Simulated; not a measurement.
# Structure relaxation of ZrMn2

Level of theory: DFT PBE, scalar-relativistic, plane waves, PAW. Cutoff 420 eV, Γ-centred k mesh, Gaussian smearing, collinear spin, first started from parallel moments.

A relaxed cell is given with its space group left out.

```
CELL_PARAMETERS angstrom
4.92182 0.00000 0.00000
-2.46091 4.26242 0.00000
0.00000 0.00000 8.21929
ATOMIC_POSITIONS crystal
Zr 0.33333 0.66667 0.06379
Zr 0.66667 0.33333 0.56379
Zr 0.66667 0.33333 0.93621
Zr 0.33333 0.66667 0.43621
Mn 0.00000 0.00000 0.50000
Mn 0.00000 0.00000 0.00000
Mn 0.16967 0.33933 0.75000
Mn 0.83033 0.16967 0.25000
Mn 0.83033 0.66067 0.25000
Mn 0.16967 0.83033 0.75000
Mn 0.66067 0.83033 0.75000
Mn 0.33933 0.16967 0.25000
```

Formation energies are uncorrected and refer to the elements' standard structures at the same level.

Problem. What space group does it have?

Solution. P6_3/mmc (No. 194). Conventional cell: a = 4.922 Å, c = 8.219 Å. Zr has 12 Mn at 2.89–2.93 Å and 4 Zr at 3.03–3.06 Å; Mn on Wyckoff site a (2 atoms of the primitive cell) has 6 Mn at 2.51 Å and 6 Zr at 2.89 Å; Mn on Wyckoff site h (6 atoms of the primitive cell) is coordinated by 6 Mn at 2.42–2.51 Å and 6 Zr at 2.90–2.93 Å.

Problem. What is its formation energy per atom?

Solution. -0.18 eV/atom.

Problem. Is it a metal?

Solution. Yes, bands cross the Fermi level on the 12×12×6 mesh.

Problem. What net moment does it keep?

Solution. 0.42 μB per atom, with site moments up to 1.26 μB.

The final run used a 12×12×6 mesh on its 12-atom cell and 0.10 eV smearing. The k mesh leaves about 4 meV/atom of noise in metals.

Cost: 3 runs of about 56 core-minutes in all, on Arm Neoverse V1 (shared hosts).